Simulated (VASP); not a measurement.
Input of a VASP 6.6.1 run:

File INCAR:

```
ALGO = Fast ; EDIFF = 1E-6
ENCUT = 520 ; GGA = PE
ISIF = 2 ; ISMEAR = 0
LASPH = True ; LCHARG = False
LREAL = False ; LWAVE = False
NBANDS = 60 ; NELM = 100
PREC = Accurate ; SIGMA = 0.1
```

The input KPOINTS:

```
k-points
0
Gamma
  4 4 4
```

POSCAR

```
ZrO2
1.0
    5.1539878800      0.0000000000      0.0000000000
    0.0000000000      5.2281088800      0.0000000000
   -0.8738660200      0.0000000000      5.2575678800
Zr O
4 8
Direct
    0.7236908100      0.9578534400      0.7904024100
    0.7236908100      0.5421465600      0.2904024100
    0.2763091600      0.4578534400      0.7095975900
    0.2763091600      0.0421465700      0.2095975900
    0.0692086000      0.1662880600      0.8438281400
    0.0692086000      0.3337119500      0.3438281400
    0.5506969700      0.2574204500      0.0213956700
    0.4493030300      0.7574204200      0.4786043200
    0.5506969700      0.2425795600      0.5213956800
    0.4493030300      0.7425795800      0.9786043200
    0.9307913800      0.6662880800      0.6561718600
    0.9307913800      0.8337119200      0.1561718700
```

Potentials or basis: VASP PAW PBE potentials, release 64 (Zr_sv, O).

Run with:

```sh
$ cat potpaw_PBE.64/Zr_sv/POTCAR potpaw_PBE.64/O/POTCAR > POTCAR
$ mpirun -np 1 vasp_std > vasp.out
```

Q: Estimate the band gap on the k mesh.

A: 3.64 eV, indirect (least direct gap 3.72 eV).

Q: What does it give for the pressure?

A: 3.7 GPa.

Q: Estimate the largest force.

A: 0.059 eV/Å.

Stress tensor (GPa, compression positive):
```
3.79 0.00 0.06
0.00 3.72 0.00
0.06 0.00 3.67
```

**The experiment to reproduce.**

“The Role of Oxygen Vacancies in Phase Transition and the Optical Absorption Properties within Nanocrystalline ZrO2”, 2024, pmc:11173411 quotes, for a bulk crystal of ZrO2: band gap 5.83 eV (direct).

Measured direct gap of ZrO2: 5.83 eV (direct; quoted in “The Role of Oxygen Vacancies in Phase Transition and the Optical Absorption Properties within Nanocrystalline ZrO2”, 2024, pmc:11173411). This calculation gives 3.72 eV (-2.11 eV). Spin-orbit coupling on Zr is left out. The value is that of PBE on a finite k mesh, which can miss the band edges, without temperature or zero-point motion. Semilocal functionals fall short of measured gaps as a rule. The cell is a database's relaxed one, not the measured one, which moves gaps too.

The PBE single point behind this (12 atoms in its input) took 11 min on one MPI rank of Intel Xeon Platinum 8375C (Ice Lake). The host was shared, so the time is rough.
